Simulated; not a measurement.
# Y2Ge2O7: gradients and densities at the nuclei, part 2 of 3

Wanted: quadrupolar parameters for every site of Y2Ge2O7, with a sense of how robust they are. The cell is a computed entry of the Materials Project. Planned: a single point, then r2SCAN, then PBE+SOC.

DFT, PBE, plane-wave PAW, default files, scalar-relativistic, as far as a step names no other. The steps go on from the part before.

### 3 Functional r2SCAN

The input, input.yaml:

```yaml
crystal:
  lattice:
    - [0.0, 4.96008398, 4.96008398]
    - [4.96008398, 0.0, 4.96008398]
    - [4.96008398, 4.96008398, 0.0]
  atoms:
    - { symbol: "Y", position: [0.125, 0.625, 0.125] }
    - { symbol: "Y", position: [0.125, 0.125, 0.625] }
    - { symbol: "Y", position: [0.625, 0.125, 0.125] }
    - { symbol: "Y", position: [0.125, 0.125, 0.125] }
    - { symbol: Ge, position: [0.625, 0.625, 0.625] }
    - { symbol: Ge, position: [0.125, 0.625, 0.625] }
    - { symbol: Ge, position: [0.625, 0.625, 0.125] }
    - { symbol: Ge, position: [0.625, 0.125, 0.625] }
    - { symbol: O, position: [0.29841889, 0.70158111, 0.70158111] }
    - { symbol: O, position: [0.54841889, 0.95158111, 0.95158111] }
    - { symbol: O, position: [0.70158111, 0.70158111, 0.29841889] }
    - { symbol: O, position: [0.29841889, 0.29841889, 0.70158111] }
    - { symbol: O, position: [0.0, 0.0, 0.0] }
    - { symbol: O, position: [0.29841889, 0.70158111, 0.29841889] }
    - { symbol: O, position: [0.70158111, 0.29841889, 0.70158111] }
    - { symbol: O, position: [0.95158111, 0.54841889, 0.95158111] }
    - { symbol: O, position: [0.54841889, 0.54841889, 0.95158111] }
    - { symbol: O, position: [0.95158111, 0.95158111, 0.54841889] }
    - { symbol: O, position: [0.25, 0.25, 0.25] }
    - { symbol: O, position: [0.54841889, 0.95158111, 0.54841889] }
    - { symbol: O, position: [0.70158111, 0.29841889, 0.29841889] }
    - { symbol: O, position: [0.95158111, 0.54841889, 0.54841889] }
kpoints:
  mp_grid: { grid: [4, 4, 4] }
scf:
  occupations: { method: fermi_dirac, width: 0.02 }
hamiltonian:
  xc: r2scan
  pseudopotentials: { kind: paw }
output:
  forces: true
  stress: true
  populations: true
  efg:
    quadrupole_moments_barn: { Ge: -0.196, O: -0.02558 }
    contact_densities: true
```

Started as:

```bash
dft run input.yaml --threads 1 --pin off --max-ram 2560MiB --backend cpu --events-out ev --progress --plain --runs-dir out
```

The program printed:

```text
Warning: RAYON_NUM_THREADS=1 ignored (pool sized by the plan → 1); use --threads N
Y: output.efg is read without spin–orbit coupling, which moves field gradients at and beside such atoms by some per cent and up to a factor of two; PAW files take it under magnetization.noncollinear and magnetization.spin_orbit
Engine: dft, aarch64-unknown-linux-gnu
Pseudopotentials: kind: paw
Pseudopotential: Y, paw, valence charge 11, recommended cutoff 500 eV (meta_gga), Y.paw
Pseudopotential: Ge, paw, valence charge 14, recommended cutoff 500 eV (meta_gga), Ge.paw
Pseudopotential: O, paw, valence charge 6, recommended cutoff 500 eV (meta_gga), O.paw
Functional definition: r2SCAN
  parameter k0 = 0.174
  parameter k1 = 0.065
  parameter a1 = 4.9479
  exchange = r2scan_x(k0 = k0, k1 = k1, a1 = a1)
  correlation = r2scan_c
Crystal: 22 atoms, lattice volume = 244.060 Å³
Basis set: ecut = 500 eV, 6183 PW (Γ), exchange–correlation on 216×216×216 points (64 copies of the dense FFT grid, shifted against one another)
Bands: 114, of which v1, the nominal top of the filled ones, is band 92 counted from 1 (91 counted from 0)
Symmetry: 48 space group operations
Space group: Fd-3m (ITA 227), of the structure as read, at distance tolerance 6.2e-5 Å
k-points: 8 of 64
Non-local potential: Y, projectors of the file, l = 0: 3, l = 1: 2, l = 2: 2, l = 3: 1
Non-local potential: Ge, projectors of the file, l = 0: 2, l = 1: 2, l = 2: 3, l = 3: 1
Non-local potential: O, projectors of the file, l = 0: 2, l = 1: 2, l = 2: 1
PAW form: soft (Blöchl's): semilocal exchange-correlation on the pseudo side does not see the compensation charge
PAW frozen core: Y, regenerated for the run's functional (the file was generated under x = pbe(κ = 0.804, μ = 0.2195149727645171), c = pbe(β = 0.06672455060314922))
PAW frozen core: Ge, regenerated for the run's functional (the file was generated under x = pbe(κ = 0.804, μ = 0.2195149727645171), c = pbe(β = 0.06672455060314922))
PAW frozen core: O, regenerated for the run's functional (the file was generated under x = pbe(κ = 0.804, μ = 0.2195149727645171), c = pbe(β = 0.06672455060314922))
PAW one-centre angular grid: Y, 590 points (default); XC on 160 Gauss nodes
PAW one-centre angular grid: Ge, 590 points (default); XC on 160 Gauss nodes
PAW one-centre angular grid: O, 302 points (default); XC on 160 Gauss nodes
Initial density: superposition of atomic densities (neutral atoms: chi_scale 0, normalization atom), corrected by the library's trained network
Initial wavefunctions: pseudopotential atomic-orbital guess
Functional: x = r2scan, c = r2scan; τ floored in thin density (d = 2e-4 eV/Å³)
SCF iter   1: F=—  HF=-40636.585689 eV  |F-HF|=—  |Δ(HF+E_count)|=         —  Δρ=9.87e-3  dr2=2.00e-1  dr2_τ=1.04e0  ethr=1.77e-3  ⟨swp⟩=5.9  Hψ=3120  notcnv=0  defer=52
preconditioner: auto → Resta (q_TF=auto, 2.603 Å⁻¹)  ε∞=3.5  [insulator: Δε(μ)=4.089 eV  Ē_g=20.109 eV  σ=0.020 eV  W_gap=1.00  n_scr=64 (ndim 8)  ℏωp=31.5 eV  f_vac=0.019  D(μ)=0.00/eV (n_scr^D=0)  ε∞_Penn≈3.5]
SCF iter   2: F=—  HF=-40637.160415 eV  |F-HF|=—  |Δ(HF+E_count)|=   5.75e-1  Δρ=5.68e-3  dr2=5.07e-2  dr2_τ=3.68e-3  ethr=1.09e-4  ⟨swp⟩=2.1  Hψ=1810  notcnv=0  defer=127
SCF iter   3: F=—  HF=-40637.156535 eV  |F-HF|=—  |Δ(HF+E_count)|=   3.88e-3  Δρ=1.67e-3  dr2=2.40e-3  dr2_τ=3.84e-4  ethr=2.75e-5  ⟨swp⟩=2.6  Hψ=1354  notcnv=0  defer=127
SCF iter   4: F=—  HF=-40637.156454 eV  |F-HF|=—  |Δ(HF+E_count)|=   8.13e-5  Δρ=4.97e-4  dr2=6.49e-4  dr2_τ=8.61e-5  ethr=1.30e-6  ⟨swp⟩=2.0  Hψ=1510  notcnv=0  defer=127
SCF iter   5: F=—  HF=-40637.156316 eV  |F-HF|=—  |Δ(HF+E_count)|=   1.38e-4  Δρ=1.48e-4  dr2=3.03e-5  dr2_τ=3.69e-6  ethr=3.53e-7  ⟨swp⟩=2.0  Hψ=1489  notcnv=0  defer=127
SCF iter   6: F=—  HF=-40637.156181 eV  |F-HF|=—  |Δ(HF+E_count)|=   1.35e-4  Δρ=2.24e-5  dr2=7.91e-7  dr2_τ=9.49e-8  ethr=1.65e-8  ⟨swp⟩=2.0  Hψ=1562  notcnv=0  defer=127
SCF iter   7: F=—  HF=-40637.156182 eV  |F-HF|=—  |Δ(HF+E_count)|=   3.44e-7  Δρ=1.38e-5  dr2=3.58e-7  dr2_τ=4.66e-8  ethr=5.43e-11  ⟨swp⟩=12.2  Hψ=4220  notcnv=0
SCF iter   8: F=-40637.156182 eV  HF=-40637.156182 eV  |F-HF|=7.81e-9  |Δ(HF+E_count)|=   5.83e-8  Δρ=3.04e-6  dr2=1.41e-8  dr2_τ=2.37e-9  ethr=5.43e-11  ⟨swp⟩=2.9  Hψ=2990  notcnv=0
SCF 1 converged in 8 iterations: F = -40637.156182 eV  dr2 = 1.41e-8
SCF converged after 8 iterations
Free energy (F): -40637.156182 eV
Harris-Foulkes:  -40637.156182 eV  (|F-HF|=7.81e-9)
Internal energy: -40637.156182 eV  (E = F + TS)
E sigma→0 (E₀):  -40637.156182 eV
Fermi energy:    11.578769 eV
--- Per-component energies (eV) ---
  E_band       = -744.162415
  E_kinetic    = 4165.272066
  E_local      = -15559.713528  (includes V_loc(G=0)·N_el)
  E_nonlocal   = 2571.572430
  E_hartree    = 6326.009587
  E_xc         = -1988.618877
  E_vxc        = -2656.037791  (∫ρ·V_xc dr)
  E_paw        = -21777.790441  (= ΣΔE_a)
  E_vpaw       = -2074.997219  (= ΣTr[D̂ρ^β])
  E_aug_tail   = 0.013655  (compensation charges beyond the density's cutoff)
  E_vtau       = 157.711395  (kinetic-family band-sum trace: ∫τ·v_τ [+ j·A + Jᵃ·Aᵃ] dr)
  E_ewald      = -14368.495023
  E_core_change = -5.406050  (= ΣΔE_core)
  E_smearing   = -0.000000  (= −TS)
  E_closure    = 0.000000  (closes the sum)
  Σ components = -40637.156182   (vs F -40637.156182, Δ=0.00e0)
--- Forces (eV/Å), atoms counted from 1 ---
  atom   1  Y     -0.00000000     0.00000000     0.00000000
  atom   2  Y     -0.00000000     0.00000000     0.00000000
  atom   3  Y     -0.00000000     0.00000000    -0.00000000
  atom   4  Y      0.00000000     0.00000000     0.00000000
  atom   5  Ge     0.00000000    -0.00000000     0.00000000
  atom   6  Ge     0.00000000    -0.00000000     0.00000000
  atom   7  Ge     0.00000000    -0.00000000    -0.00000000
  atom   8  Ge     0.00000000    -0.00000000     0.00000000
  atom   9  O     -0.03514176     0.00000000     0.00000000
  atom  10  O     -0.03514176     0.00000000    -0.00000000
  atom  11  O     -0.00000000     0.00000000    -0.03514176
  atom  12  O      0.00000000    -0.00000000     0.03514176
  atom  13  O      0.00000000     0.00000000     0.00000000
  atom  14  O      0.00000000     0.03514176    -0.00000000
  atom  15  O     -0.00000000    -0.03514176    -0.00000000
  atom  16  O     -0.00000000    -0.03514176     0.00000000
  atom  17  O      0.00000000     0.00000000     0.03514176
  atom  18  O      0.00000000    -0.00000000    -0.03514176
  atom  19  O     -0.00000000    -0.00000000     0.00000000
  atom  20  O      0.00000000     0.03514176     0.00000000
  atom  21  O      0.03514176    -0.00000000     0.00000000
  atom  22  O      0.03514176    -0.00000000    -0.00000000
  max |Σ_I F_I| component: 2.21e-17 eV/Å
--- Stress (GPa, compression-positive) ---
       -0.349598       0.000000      -0.000000
        0.000000      -0.349598      -0.000000
       -0.000000       0.000000      -0.349598
  P = ⅓ Tr σ = -0.3496 GPa (-3.496 kbar)
--- PAW observables at the nuclei: V_zz in 10²¹ V/m², potentials from the cell's mean, atoms counted from 1 ---
  atom   1  Y  V_zz =   -13.275677   η = 0.0000   by run symmetry: allowed
            electrostatic potential = -5717.248388 V   contact ρ = 443558.041196 e/Å³
  atom   2  Y  V_zz =   -13.275677   η = 0.0000   by run symmetry: allowed
            electrostatic potential = -5717.248388 V   contact ρ = 443558.041196 e/Å³
  atom   3  Y  V_zz =   -13.275677   η = 0.0000   by run symmetry: allowed
            electrostatic potential = -5717.248388 V   contact ρ = 443558.041196 e/Å³
  atom   4  Y  V_zz =   -13.275677   η = 0.0000   by run symmetry: allowed
            electrostatic potential = -5717.248388 V   contact ρ = 443558.041196 e/Å³
  atom   5  Ge V_zz =    +1.461167   η = 0.0000   by run symmetry: allowed   C_q = -6.9248 MHz
            electrostatic potential = -4324.676297 V   contact ρ = 210015.884383 e/Å³
  atom   6  Ge V_zz =    +1.461167   η = 0.0000   by run symmetry: allowed   C_q = -6.9248 MHz
            electrostatic potential = -4324.676297 V   contact ρ = 210015.884383 e/Å³
  atom   7  Ge V_zz =    +1.461167   η = 0.0000   by run symmetry: allowed   C_q = -6.9248 MHz
            electrostatic potential = -4324.676297 V   contact ρ = 210015.884383 e/Å³
  atom   8  Ge V_zz =    +1.461167   η = 0.0000   by run symmetry: allowed   C_q = -6.9248 MHz
            electrostatic potential = -4324.676297 V   contact ρ = 210015.884383 e/Å³
  atom   9  O  V_zz =    +7.134750   η = 0.8978   by run symmetry: allowed   C_q = -4.4130 MHz
            electrostatic potential = -627.113604 V   contact ρ = 2151.582130 e/Å³
  atom  10  O  V_zz =    +7.134750   η = 0.8978   by run symmetry: allowed   C_q = -4.4130 MHz
            electrostatic potential = -627.113604 V   contact ρ = 2151.582130 e/Å³
  atom  11  O  V_zz =    +7.134750   η = 0.8978   by run symmetry: allowed   C_q = -4.4130 MHz
            electrostatic potential = -627.113604 V   contact ρ = 2151.582130 e/Å³
  atom  12  O  V_zz =    +7.134750   η = 0.8978   by run symmetry: allowed   C_q = -4.4130 MHz
            electrostatic potential = -627.113604 V   contact ρ = 2151.582130 e/Å³
  atom  13  O  V_zz =    -0.000000   η = 0.0000   by run symmetry: forbidden   C_q = +0.0000 MHz
            electrostatic potential = -627.216925 V   contact ρ = 2151.574337 e/Å³
  atom  14  O  V_zz =    +7.134750   η = 0.8978   by run symmetry: allowed   C_q = -4.4130 MHz
            electrostatic potential = -627.113604 V   contact ρ = 2151.582130 e/Å³
  atom  15  O  V_zz =    +7.134750   η = 0.8978   by run symmetry: allowed   C_q = -4.4130 MHz
            electrostatic potential = -627.113604 V   contact ρ = 2151.582130 e/Å³
  atom  16  O  V_zz =    +7.134750   η = 0.8978   by run symmetry: allowed   C_q = -4.4130 MHz
            electrostatic potential = -627.113604 V   contact ρ = 2151.582130 e/Å³
  atom  17  O  V_zz =    +7.134750   η = 0.8978   by run symmetry: allowed   C_q = -4.4130 MHz
            electrostatic potential = -627.113604 V   contact ρ = 2151.582130 e/Å³
  atom  18  O  V_zz =    +7.134750   η = 0.8978   by run symmetry: allowed   C_q = -4.4130 MHz
            electrostatic potential = -627.113604 V   contact ρ = 2151.582130 e/Å³
  atom  19  O  V_zz =    -0.000000   η = 0.0000   by run symmetry: forbidden   C_q = +0.0000 MHz
            electrostatic potential = -627.216925 V   contact ρ = 2151.574337 e/Å³
  atom  20  O  V_zz =    +7.134750   η = 0.8978   by run symmetry: allowed   C_q = -4.4130 MHz
            electrostatic potential = -627.113604 V   contact ρ = 2151.582130 e/Å³
  atom  21  O  V_zz =    +7.134750   η = 0.8978   by run symmetry: allowed   C_q = -4.4130 MHz
            electrostatic potential = -627.113604 V   contact ρ = 2151.582130 e/Å³
  atom  22  O  V_zz =    +7.134750   η = 0.8978   by run symmetry: allowed   C_q = -4.4130 MHz
            electrostatic potential = -627.113604 V   contact ρ = 2151.582130 e/Å³
--- Band table (eV; the first three rows and the last of 8) ---
  k-point 0: bands = ["-31.6386", "-31.5477", "-31.5477", "-31.5477", "-14.4621", "-14.4621", "-14.3999", "-14.3999", "-14.3999", "-14.2198", "-14.2198", "-14.2198", "-14.1227", "-14.1049", "-14.1049", "-14.1049", "-14.0952", "-14.0952", "-14.0952", "-14.0833", "-14.0833", "-14.0825", "-14.0825", "-14.0825", "-13.2739", "-11.5019", "-11.5019", "-11.5019", "-11.4956", "-11.4956", "-10.9182", "-10.9182", "-10.9182", "-10.8147", "-10.8147", "-10.8147", "-10.3629", "-8.7683", "-8.4034", "-8.4034", "-8.4034", "-7.9949", "-7.9388", "-7.9388", "-7.9388", "-7.9225", "-7.9225", "-7.0026", "-7.0026", "-5.5842", "1.9202", "1.9202", "1.9202", "4.0504", "4.0504", "4.0504", "4.5260", "5.4230", "5.4230", "5.4230", "5.4305", "5.4305", "5.4305", "5.4357", "6.3465", "6.3465", "6.3465", "7.4027", "7.4027", "7.4027", "7.6904", "7.6904", "7.7531", "7.7531", "7.7531", "7.9300", "7.9300", "7.9300", "7.9669", "7.9669", "7.9669", "8.4005", "8.4005", "8.6351", "8.6351", "8.6351", "9.0609", "9.0609", "9.0609", "9.3417", "9.3417", "9.3417", "13.6108", "15.1674", "15.1674", "15.1674", "15.6592", "15.6592", "17.7186", "17.8524", "17.8524", "17.8524", "18.0581", "18.0581", "18.0581", "18.2521", "18.2521", "18.2859", "18.2859", "18.2859", "18.4753", "18.8962", "18.8962", "18.8962"]
  k-point 1: bands = ["-31.6292", "-31.5573", "-31.5477", "-31.5477", "-14.4513", "-14.4513", "-14.3965", "-14.3873", "-14.3873", "-14.2510", "-14.2510", "-14.2199", "-14.1211", "-14.1055", "-14.1043", "-14.1043", "-14.0972", "-14.0944", "-14.0944", "-14.0853", "-14.0853", "-14.0831", "-14.0831", "-14.0826", "-13.1257", "-11.6452", "-11.4978", "-11.4978", "-11.4086", "-11.4086", "-11.3271", "-10.9637", "-10.9637", "-10.8641", "-10.8641", "-10.8140", "-10.0483", "-8.8710", "-8.3525", "-8.3525", "-8.2642", "-8.0742", "-8.0194", "-8.0194", "-7.8399", "-7.8399", "-7.5482", "-7.0480", "-7.0480", "-5.8500", "1.7162", "1.7162", "1.8930", "4.0172", "4.3462", "4.3462", "4.4661", "5.0417", "5.3925", "5.3925", "5.4255", "5.7211", "5.7211", "6.0464", "6.5820", "6.5977", "6.5977", "6.6678", "6.6678", "7.2216", "7.5483", "7.5483", "7.7164", "7.8028", "7.8955", "7.8955", "7.9798", "7.9798", "8.2730", "8.2730", "8.3095", "8.4722", "8.4824", "8.4824", "8.6798", "8.6798", "8.7311", "8.9730", "8.9730", "9.0895", "9.0895", "9.2573", "14.3248", "15.0935", "15.3457", "15.3457", "15.7335", "15.7335", "17.3675", "17.3675", "17.4379", "17.5808", "17.7101", "17.7101", "17.7955", "17.7955", "17.8412", "18.0667", "18.2549", "18.2549", "18.5435", "18.5435", "18.8490", "19.0666"]
  k-point 2: bands = ["-31.6160", "-31.5707", "-31.5477", "-31.5477", "-14.4443", "-14.4443", "-14.3930", "-14.3491", "-14.3491", "-14.3041", "-14.3041", "-14.2199", "-14.1191", "-14.1067", "-14.1037", "-14.1037", "-14.0992", "-14.0922", "-14.0922", "-14.0891", "-14.0891", "-14.0833", "-14.0833", "-14.0828", "-12.9080", "-11.9232", "-11.5580", "-11.4973", "-11.4973", "-11.2187", "-11.2187", "-11.1458", "-11.1458", "-10.8756", "-10.8756", "-10.8134", "-9.5419", "-9.3897", "-8.2388", "-8.2388", "-8.2138", "-8.1756", "-8.1756", "-7.7218", "-7.7218", "-7.6996", "-7.3029", "-7.1171", "-7.1171", "-6.2217", "1.5505", "1.5505", "1.8470", "3.9850", "4.4060", "4.5780", "4.5780", "4.9221", "5.5014", "5.6636", "5.6636", "5.8099", "5.8099", "6.1865", "6.1865", "6.7178", "6.9173", "6.9391", "7.1349", "7.1349", "7.2362", "7.3424", "7.3424", "7.8002", "7.8002", "7.8398", "7.8462", "7.9934", "7.9934", "8.3867", "8.3867", "8.3907", "8.3907", "8.4378", "8.4378", "8.6495", "8.7391", "8.7391", "8.9155", "9.0901", "9.3746", "9.3746", "14.9830", "15.4172", "15.5572", "15.5572", "15.9626", "15.9626", "16.4315", "16.6746", "16.6746", "17.2006", "17.4862", "17.4862", "17.5001", "17.5001", "17.8285", "18.1418", "18.2578", "18.2578", "18.3206", "18.3206", "18.8046", "19.2030"]
  k-point 7: bands = ["-31.5934", "-31.5934", "-31.5477", "-31.5477", "-14.4246", "-14.4246", "-14.3882", "-14.3882", "-14.3204", "-14.3204", "-14.2746", "-14.2746", "-14.1139", "-14.1139", "-14.1023", "-14.1023", "-14.0957", "-14.0957", "-14.0913", "-14.0913", "-14.0870", "-14.0870", "-14.0832", "-14.0832", "-12.4749", "-12.4749", "-11.5529", "-11.5529", "-11.2903", "-11.2903", "-11.1862", "-11.1862", "-10.9702", "-10.9702", "-10.9603", "-10.9603", "-9.0911", "-9.0911", "-8.9150", "-8.9150", "-8.0785", "-8.0785", "-7.8285", "-7.8285", "-7.3758", "-7.3758", "-7.1617", "-7.1617", "-6.8835", "-6.8835", "1.1172", "1.1172", "3.1518", "3.1518", "4.8540", "4.8540", "5.1683", "5.1683", "5.2132", "5.2132", "5.8382", "5.8382", "5.9906", "5.9906", "6.3809", "6.3809", "6.7284", "6.7284", "6.9709", "6.9709", "7.3037", "7.3037", "7.4273", "7.4273", "7.5587", "7.5587", "8.1672", "8.1672", "8.1891", "8.1891", "8.2727", "8.2727", "8.4503", "8.4503", "8.7956", "8.7956", "8.7959", "8.7959", "9.0116", "9.0116", "9.4829", "9.4829", "15.1147", "15.1147", "15.9718", "15.9718", "16.3228", "16.3228", "16.3798", "16.3798", "16.4627", "16.4627", "16.9711", "16.9711", "17.0881", "17.0881", "17.9496", "17.9496", "18.2485", "18.2485", "18.3523", "18.3523", "19.6529", "19.6529"]
--- Löwdin populations: 22 sites ---
  site symbol       q [e]
     0      Y      9.7564
     1      Y      9.7564
     2      Y      9.7564
     3      Y      9.7564
     4     Ge     12.4655
     5     Ge     12.4655
     6     Ge     12.4655
     7     Ge     12.4655
     8      O      6.7536
     9      O      6.7536
    10      O      6.7536
    11      O      6.7536
    12      O      6.6643
    13      O      6.7536
    14      O      6.7536
    15      O      6.7536
    16      O      6.7536
    17      O      6.7536
    18      O      6.6643
    19      O      6.7536
    20      O      6.7536
    21      O      6.7536
  spilling = 0.004025 (of n_electrons = 184.000000)
```

Run time: 99 s. Hardware: 1 thread of Arm Neoverse N1, shared host; peak memory 1.3 GiB.

At the end: gap on the mesh 4.12 eV, largest force 0.035 eV/Å, pressure -0.3 GPa.

What changed since step 2 (V_zz in 10²¹ V/m²):

```
site         atoms  V_zz, PBE  V_zz, r2SCAN  η, PBE  η, r2SCAN
   Y    1, 2, 3, …     -12.79        -13.28    0.00       0.00
  Ge    5, 6, 7, …       1.49          1.46    0.00       0.00
  O9  9, 10, 11, …       7.12          7.13    0.88       0.90
 O13        13, 19       0.00          0.00       –          –
```

The sizes of the gradients above 0.15 moved by 2.0 % in the median, 4 % at the site that moves most (small gradients counted from 0.15; Y, -12.79 to -13.28). The cutoff follows the datasets, from 420 to 500 eV.

[end of part 2 of 3]
